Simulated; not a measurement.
# GaAs: Se on an As site

The calculation used DFT LDA, scalar-relativistic, plane waves, PAW. Run with 420 eV cutoff, 3×3×3 k-mesh, Gaussian smearing of 0.02 eV, collinear spin in charge 0 alone.

Host crystal, relaxed:

```
CELL_PARAMETERS angstrom
0.00000 2.80169 2.80169
2.80169 0.00000 2.80169
2.80169 2.80169 0.00000
ATOMIC_POSITIONS crystal
Ga 0.00000 0.00000 0.00000
As 0.75000 0.75000 0.75000
```

Supercell of 16 atoms, rows in host cell vectors: 0 -2 2; 0 0 2; -2 0 2. Atoms relax at the host's cell from a start displaced at random by 0.06 Å near the defect, so other minima may exist. The cell is small, so energies carry finite-size errors of tenths of an eV. The host's Kohn–Sham gap is 0.49 eV. Charged cells are corrected for image charges with the computed static dielectric tensor (mean 15.8) and aligned with the host's potential at far atoms (alignment terms reach 0.02 eV; the program doubts the alignment in some charges, where it is up to 0.02 eV). No band-filling term is added, and the Fermi level counts from the host's valence band top.

Starting moments were lost in some runs.

Defect: Se on an As site set at (0.750, 0.750, 0.750) of the host cell. Before relaxation its nearest neighbours are 4 Ga at 2.43 Å.

| charge | over the neutral state (eV) | moment (μB) | largest move (Å) | atoms near the site |
| --- | --- | --- | --- | --- |
| +1 | -0.64 | 0.00 | 0.10 | 4 Ga at 2.52 Å |
| 0 | 0.00 | 0.00 | 0.09 | 4 Ga at 2.51 Å |

Among the charges computed the stable one is +1 at the valence band top and stays so across the gap. In charge 0 the extra carrier would gain by moving to a band edge of the host, so it isn't bound in the gap. In charge 0 the cell has partly filled bands: a level of the defect may be part filled, the carrier may sit in the host's bands, or levels may cross between the k points, so transitions that involve it are doubtful.

Cost: 3 runs of about 23 core-minutes in all, on Intel Xeon Processor @ 2.10GHz (Emerald Rapids) (shared hosts).